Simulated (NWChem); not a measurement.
**Li2S in NWChem: convergence with k mesh**

Input of the first run (k mesh 1 × 1 × 1); the others differ in this setting and in those tied to it:

li2s.nw

```
start li2s
title "Li2S converge"
memory 1800 mb
geometry units angstrom nocenter noautosym noautoz print
  system crystal
    lattice_vectors
         0.0000000000    2.8445000000    2.8445000000
         2.8445000000    0.0000000000    2.8445000000
         2.8445000000    2.8445000000    0.0000000000
  end
  S   0.0003060000 -0.0040200000  0.0157190000
  Li -0.2626480000 -0.2513300000 -0.2507540000
  Li  0.2484760000  0.2582590000  0.2447940000
end
nwpw
  simulation_cell
    ngrid 32 32 32
  end
  xc pbe96
  cutoff 40.0
  ewald_ncut 8
  ewald_rcut 3.0
  pseudopotentials
    Li library TM
    S library TM
  end
  monkhorst-pack 1 1 1
  smear 0.0018375 fermi orbitals 6
  scf pulay alpha 0.5 iterations 5 outer_iterations 1
  loop 10 10
  tolerances 1e-08 1e-08
end
set includestress .true.
task band gradient
```

Potentials or basis: NWChem's TM library (Troullier-Martins).

Launch:

```sh
$ nwchem li2s.nw > li2s.out
```

The cell isn't the ideal one: atoms moved at random.

Hardware: 1 thread of Arm Neoverse V2, on a shared host.

Task: The values tried are 1 × 1 × 1, 2 × 2 × 2, 3 × 3 × 3, 4 × 4 × 4, 5 × 5 × 5, 6 × 6 × 6, loosest first. From which on does the pressure stay within 0.1 GPa of the tightest run that finished?

Result: From 4 × 4 × 4 on.

| k mesh | energy less the tightest run, at zero smearing (meV/atom) | pressure (GPa) | largest force (eV/Å) | gap on the mesh (eV) | SCF cycles | CPU time (s) | peak memory (GiB) |
| --- | --- | --- | --- | --- | --- | --- | --- |
| 1 × 1 × 1 | 2701.20 | 29.82 | 0.720 | 3.502 | 12 | 6.4 | 0.1 |
| 2 × 2 × 2 | 190.21 | 1.55 | 0.159 | 3.205 | 12 | 35 | 0.15 |
| 3 × 3 × 3 | 19.11 | -0.92 | 0.235 | 4.039 | 14 | 67 | 0.2 |
| 4 × 4 × 4 | 2.37 | -1.20 | 0.246 | 3.316 | 13 | 170 | 0.39 |
| 5 × 5 × 5 | 0.00 | -1.24 | 0.248 | 3.600 | 14 | 310 | 0.61 |
| 6 × 6 × 6 | refused | - | - | - | - | - | - |

Against the tightest run, the largest force stays within 0.005 eV/Å from 4 × 4 × 4 on. Not settled before the last step: the energy (to 1 meV/atom), the gap on the mesh (to 0.01 eV). Meshes of other sizes hit other points, so gaps and Fermi surfaces needn't settle smoothly. The tightest run that finished is the yardstick and may itself not be fully converged.

Caveat, for the tightest run too: potentials of this library can shift pressures by several GPa and gaps by up to half an eV, enough to turn an indirect gap into a direct one; an odd mesh through Γ misses points on the zone boundary, where band edges often lie.
